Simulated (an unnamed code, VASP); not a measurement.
This is a calculation of MgF2 for VASP 6.6.1.

The input POSCAR:

```
MgF2
1.0
    3.2448550000      0.0000000000      0.0000000000
    0.0000000000      1.4153585000      3.4956320000
    0.0000000000     -1.4153585000      3.4956320000
Mg F
1 2
Direct
    0.5000000000      0.9871180000      0.9871180000
    0.5000000000      0.7001215000      0.7001215000
    0.0000000000      0.4377610000      0.4377610000
```

Contents of INCAR.step1:

```
PREC = Accurate
ENCUT = 520
EDIFF = 1E-5
ISMEAR = -1
SIGMA = 0.05
LREAL = False
LASPH = True
NELM = 60
ALGO = Normal
ISIF = 2
LWAVE = True
LCHARG = False
GGA = PE
```

Contents of INCAR.step2:

```
PREC = Accurate
ENCUT = 520
EDIFF = 1E-6
ISMEAR = -1
SIGMA = 0.05
LREAL = False
LASPH = True
NELM = 60
ALGO = Normal
ISIF = 2
LWAVE = False
LCHARG = False
GGA = PE
LHFCALC = True
HFSCREEN = 0.2
AEXX = 0.25
PRECFOCK = Fast
ISTART = 1
```

File KPOINTS:

```
Automatic mesh
0
Gamma
  4 5 5
```

Potentials or basis: VASP PAW PBE potentials, release 64 (Mg, F).

The run is started by

```sh
$ cat potpaw_PBE.64/Mg/POTCAR potpaw_PBE.64/F/POTCAR > POTCAR
$ cp INCAR.step1 INCAR
$ mpirun -np 1 vasp_std > vasp.out
$ cp INCAR.step2 INCAR
$ mpirun -np 1 vasp_std > vasp.out
```

Task: Set up the same calculation for the unnamed code. Potentials there: unnamed-code PAW.

Result: As run (the cutoff follows the program's own potentials):

Contents of input.yaml:

```yaml
crystal:
  lattice:
    - [3.244855, 0.0, 0.0]
    - [0.0, 1.4153585, 3.495632]
    - [0.0, -1.4153585, 3.495632]
  atoms:
    - { symbol: Mg, position: [0.5, 0.987118, 0.987118] }
    - { symbol: F, position: [0.5, 0.7001215, 0.7001215] }
    - { symbol: F, position: [0.0, 0.437761, 0.437761] }
hamiltonian:
  xc: { exchange: pbe, correlation: pbe, exx: { coeff: 0.25, omega: 0.2 } }
  pseudopotentials: { kind: paw }
kpoints:
  mp_grid: { grid: [4, 5, 5] }
scf:
  occupations: { method: fermi_dirac, width: 0.05 }
output:
  forces: true
  stress: true
  eigenvalues: true
```

Potentials or basis: unnamed-code PAW.

The run is started by

```bash
$ dft run input.yaml --threads 2 --pin off --max-ram 5632MiB --backend cpu --events-out ev --progress --plain --runs-dir out
```

Both were run:

|  | VASP | unnamed code | unnamed code less VASP |
| --- | --- | --- | --- |
| gap on the k mesh at the Fermi level (eV) | 7.90 | 7.98 | +0.078 |
| least direct gap on the mesh (eV) | 8.38 | 8.45 | +0.077 |
| pressure (GPa) | -4.3 | -3.8 | +0.52 |
| largest component of the traceless stress (GPa) | 0.34 | 0.37 | +0.032 |
| rms of the force components (eV/Å) | 0.022 | 0.022 | -0.0003 |

Atom by atom the forces differ by 0.004 eV/Å (rms over components). The two sets of potentials don't hold the same shells in valence.

Caveats: the k mesh is coarse (spacing up to 0.48 Å⁻¹), so the values aren't converged, least of all with exact exchange; the PAW data sets were made with another functional, which shifts forces and pressure a little (VASP); an odd mesh through Γ misses points on the zone boundary, where band edges often lie (VASP); odd divisions of the mesh miss points on the zone boundary, where band edges often lie, so the gap on the mesh can be too wide (unnamed code); the pressure holds a Pulay correction of +0.3 GPa for the finite cutoff (unnamed code); the PAW data sets come from PBE, with cores solved anew for the run's functional, which leaves a small shift of forces and pressure (unnamed code); the thresholds are loose for stress (unnamed code).

Run times:

|  | VASP | unnamed code |
| --- | --- | --- |
| wall time | not given | 11 s |
| run on | 1 core | 2 threads |
| processor | Intel Xeon Platinum 8488C (Sapphire Rapids) | AMD EPYC 7R13 (Zen 3) |
| GPUs | none | 1 NVIDIA H100 GPU |
| launch command | `mpirun -np 1 vasp_std > vasp.out` | not recorded |

Each run was timed once on a shared host, so it is rough. A time includes anything else that the run computed. The unnamed code was a development build. These times show the scale of the cost.
